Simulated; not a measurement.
SiC2N4: Core-electron binding energies

Cell: a Materials Project structure (computed, not necessarily an observed phase), atoms as given; a hole's nearest image is 6.7 Å away.

Space group Pn-3m:1 (No. 224); a = 6.6844 Å.

```csv
site,Wyckoff,site symmetry,x,y,z
Si1,2a,-43m,0.5000,0.5000,0.5000
C3,4c,.-3m,0.7500,0.2500,0.2500
N7,8e,.3m,0.1455,0.8545,0.1455
```

One atom of each set is listed.

The numbers come from a DFT calculation (PBE, plane waves and PAW, scalar-relativistic, 420 eV cutoff, Γ-centred 3×3×3 k-points, fixed occupations).

Each value is a total-energy difference between the cell with one core hole and the ground state (ΔSCF), counted from the top of the valence band. The valence electrons get no spin in the cell with the hole, so they can't polarise against the unpaired core electron; that puts absolute values high, by some tenths of an eV and in some cases by about 1 eV. The periodic images are corrected with the calculated ε∞ = 2.59.

Task: Give the Si 2p, C 1s, N 1s lines of each distinct site.

Result: 

| line | atom | first shell | E_B (eV) | j = l + ½ / j = l − ½ (eV) |
| --- | --- | --- | --- | --- |
| Si 2p | 1 | 4 N at 1.69 Å | 100.5 | 100.3 / 100.9 |
| C 1s | 3 | 2 N at 1.21 Å, angle 180° | 285.2 | – |
| N 1s | 7 | 1 C at 1.21 Å, 1 Si at 1.69 Å, angle 180° | 396.4 | – |

For p, d and f shells E_B is the weighted mean of the two lines, whose splitting comes from the free atom's Dirac orbitals.

The program doubts some values: the cell is too small to check the potential alignment. Absolute PBE values can be off by an eV or more. Multiplets, satellites and widths aren't calculated.

Run time: the run behind this (14 atoms in its input) took 29 s (wall time) on one thread of Arm Neoverse V2. The command was `dft run input.yaml --threads 1 --pin off --max-ram 2560MiB --backend cpu --events-out ev --progress --plain --runs-dir out`. The host was shared with other jobs. The program was a development build.
